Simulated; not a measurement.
Computed with DFT PBE, scalar-relativistic, plane waves, PAW.

Structure of CaCl₂:

```yaml
crystal:
  lattice:
    - [6.42772, 0.00000, 0.00000]
    - [0.00000, 6.48267, 0.00000]
    - [0.00000, 0.00000, 4.19495]
  atoms:
    - { symbol: Ca, position: [0.00000, 0.00000, 0.00000] }
    - { symbol: Ca, position: [0.50000, 0.50000, 0.50000] }
    - { symbol: Cl, position: [0.29767, 0.30966, 0.00000] }
    - { symbol: Cl, position: [0.70233, 0.69034, 0.00000] }
    - { symbol: Cl, position: [0.79767, 0.19034, 0.50000] }
    - { symbol: Cl, position: [0.20233, 0.80966, 0.50000] }
```

Settings: cutoff 420 eV, Γ-centred mesh 4×4×6 on the computed 6-atom cell, Gaussian smearing of 0.02 eV; no spin polarisation.

Levels along Γ–X–S–Y–Γ–Z–U–R–T–Z | X–U | Y–T | S–R, in eV from a zero inside the gap, sorted by energy at each point. Points in fractions of the primitive reciprocal vectors: Γ (0.000 0.000 0.000), X (0.500 0.000 0.000), S (0.500 0.500 0.000), Y (0.000 0.500 0.000), Z (0.000 0.000 0.500), U (0.500 0.000 0.500), R (0.500 0.500 0.500), T (0.000 0.500 0.500).
```csv
point,"k (1/Å, with 2π)",band 21,band 22,band 23,band 24,band 25,band 26,band 27
Γ,0.000,-3.16,-2.92,-2.91,-2.67,2.67,2.81,3.16
-,0.070,-3.17,-2.94,-2.92,-2.67,2.68,2.84,3.18
-,0.140,-3.19,-3.03,-2.94,-2.70,2.73,2.91,3.26
-,0.209,-3.23,-3.16,-2.96,-2.73,2.79,2.99,3.40
-,0.279,-3.33,-3.28,-2.99,-2.79,2.87,3.05,3.58
-,0.349,-3.50,-3.33,-3.00,-2.84,2.95,3.08,3.71
-,0.419,-3.53,-3.40,-2.98,-2.90,3.02,3.09,3.80
X,0.489,-3.46,-3.46,-2.95,-2.95,3.06,3.06,3.85
-,0.558,-3.46,-3.46,-2.96,-2.96,3.06,3.06,3.83
-,0.627,-3.47,-3.47,-2.99,-2.99,3.05,3.05,3.80
-,0.696,-3.48,-3.48,-3.03,-3.03,3.03,3.03,3.75
-,0.766,-3.48,-3.48,-3.09,-3.09,3.00,3.00,3.70
-,0.835,-3.43,-3.43,-3.15,-3.15,2.96,2.96,3.66
-,0.904,-3.36,-3.36,-3.22,-3.22,2.94,2.94,3.64
S,0.973,-3.29,-3.29,-3.28,-3.28,2.93,2.93,3.63
-,1.043,-3.36,-3.36,-3.22,-3.22,2.94,2.94,3.64
-,1.113,-3.43,-3.43,-3.16,-3.16,2.96,2.96,3.67
-,1.183,-3.48,-3.48,-3.10,-3.10,2.99,2.99,3.71
-,1.253,-3.48,-3.48,-3.05,-3.05,3.02,3.02,3.75
-,1.323,-3.48,-3.48,-3.01,-3.01,3.04,3.04,3.81
-,1.392,-3.47,-3.47,-2.99,-2.99,3.05,3.05,3.84
Y,1.462,-3.47,-3.47,-2.98,-2.98,3.06,3.06,3.86
-,1.531,-3.54,-3.40,-3.00,-2.93,3.01,3.08,3.78
-,1.601,-3.49,-3.34,-3.01,-2.87,2.94,3.07,3.69
-,1.670,-3.32,-3.28,-2.99,-2.81,2.87,3.04,3.57
-,1.739,-3.23,-3.16,-2.96,-2.75,2.79,2.99,3.39
-,1.808,-3.19,-3.03,-2.94,-2.71,2.73,2.91,3.25
-,1.877,-3.17,-2.95,-2.92,-2.68,2.68,2.84,3.18
Γ,1.947,-3.16,-2.92,-2.91,-2.67,2.67,2.81,3.16
-,2.054,-3.23,-2.94,-2.93,-2.68,2.73,2.92,3.19
-,2.161,-3.42,-2.99,-2.99,-2.73,2.89,3.20,3.32
-,2.268,-3.67,-3.08,-3.07,-2.82,3.11,3.44,3.45
-,2.375,-3.67,-3.17,-3.17,-2.94,3.35,3.44,3.48
-,2.482,-3.69,-3.24,-3.24,-3.08,3.44,3.54,3.56
-,2.589,-3.64,-3.28,-3.28,-3.26,3.50,3.60,3.62
Z,2.696,-3.45,-3.45,-3.29,-3.29,3.60,3.60,3.63
-,2.765,-3.43,-3.43,-3.29,-3.29,3.51,3.51,3.70
-,2.835,-3.40,-3.40,-3.29,-3.29,3.39,3.39,3.76
-,2.905,-3.37,-3.37,-3.26,-3.26,3.28,3.28,3.80
-,2.975,-3.35,-3.35,-3.22,-3.22,3.17,3.17,3.83
-,3.045,-3.35,-3.35,-3.17,-3.17,3.09,3.09,3.86
-,3.115,-3.34,-3.34,-3.13,-3.13,3.03,3.03,3.87
U,3.184,-3.34,-3.34,-3.12,-3.12,3.02,3.02,3.88
-,3.254,-3.33,-3.33,-3.12,-3.12,3.03,3.03,3.87
-,3.323,-3.30,-3.30,-3.10,-3.10,3.06,3.06,3.84
-,3.392,-3.26,-3.26,-3.09,-3.09,3.12,3.12,3.80
-,3.461,-3.21,-3.21,-3.06,-3.06,3.19,3.19,3.74
-,3.530,-3.17,-3.17,-3.04,-3.04,3.28,3.28,3.66
-,3.600,-3.15,-3.15,-3.02,-3.02,3.38,3.38,3.58
R,3.669,-3.14,-3.14,-3.02,-3.02,3.47,3.47,3.49
-,3.739,-3.15,-3.15,-3.02,-3.02,3.37,3.37,3.59
-,3.809,-3.16,-3.16,-3.05,-3.05,3.26,3.26,3.68
-,3.878,-3.19,-3.19,-3.08,-3.08,3.15,3.15,3.75
-,3.948,-3.22,-3.22,-3.11,-3.11,3.07,3.07,3.81
-,4.018,-3.26,-3.26,-3.14,-3.14,3.01,3.01,3.85
-,4.088,-3.29,-3.29,-3.16,-3.16,2.97,2.97,3.88
T,4.158,-3.29,-3.29,-3.17,-3.17,2.96,2.96,3.88
-,4.227,-3.30,-3.30,-3.18,-3.18,2.98,2.98,3.88
-,4.296,-3.30,-3.30,-3.21,-3.21,3.04,3.04,3.87
-,4.365,-3.31,-3.31,-3.26,-3.26,3.13,3.13,3.85
-,4.435,-3.35,-3.35,-3.28,-3.28,3.24,3.24,3.82
-,4.504,-3.40,-3.40,-3.29,-3.29,3.37,3.37,3.78
-,4.573,-3.43,-3.43,-3.29,-3.29,3.50,3.50,3.71
Z,4.642,-3.45,-3.45,-3.29,-3.29,3.60,3.60,3.63
X,4.642,-3.46,-3.46,-2.95,-2.95,3.06,3.06,3.85
-,4.749,-3.46,-3.46,-2.95,-2.95,3.13,3.13,3.77
-,4.856,-3.44,-3.44,-2.96,-2.96,3.30,3.30,3.63
-,4.963,-3.41,-3.41,-2.98,-2.98,3.44,3.44,3.56
-,5.070,-3.37,-3.37,-3.03,-3.03,3.29,3.29,3.76
-,5.177,-3.34,-3.34,-3.08,-3.08,3.15,3.15,3.87
-,5.284,-3.34,-3.34,-3.11,-3.11,3.05,3.05,3.88
U,5.391,-3.34,-3.34,-3.12,-3.12,3.02,3.02,3.88
Y,5.391,-3.47,-3.47,-2.98,-2.98,3.06,3.06,3.86
-,5.498,-3.47,-3.47,-2.98,-2.98,3.12,3.12,3.76
-,5.605,-3.44,-3.44,-2.98,-2.98,3.30,3.30,3.62
-,5.712,-3.40,-3.40,-3.00,-3.00,3.41,3.41,3.55
-,5.819,-3.36,-3.36,-3.04,-3.04,3.25,3.25,3.75
-,5.926,-3.33,-3.33,-3.10,-3.10,3.09,3.09,3.86
-,6.033,-3.30,-3.30,-3.15,-3.15,2.99,2.99,3.88
T,6.140,-3.29,-3.29,-3.17,-3.17,2.96,2.96,3.88
S,6.140,-3.29,-3.29,-3.28,-3.28,2.93,2.93,3.63
-,6.247,-3.29,-3.29,-3.29,-3.29,2.98,2.98,3.61
-,6.354,-3.30,-3.30,-3.27,-3.27,3.12,3.12,3.56
-,6.461,-3.27,-3.27,-3.24,-3.24,3.31,3.31,3.51
-,6.568,-3.20,-3.20,-3.18,-3.18,3.48,3.48,3.53
-,6.675,-3.17,-3.17,-3.09,-3.09,3.48,3.48,3.58
-,6.782,-3.15,-3.15,-3.04,-3.04,3.48,3.48,3.50
R,6.889,-3.14,-3.14,-3.02,-3.02,3.47,3.47,3.49
```

Cost: 1 run of about 1.7 core-minutes, on Intel Xeon Platinum 8488C (Sapphire Rapids) (shared hosts).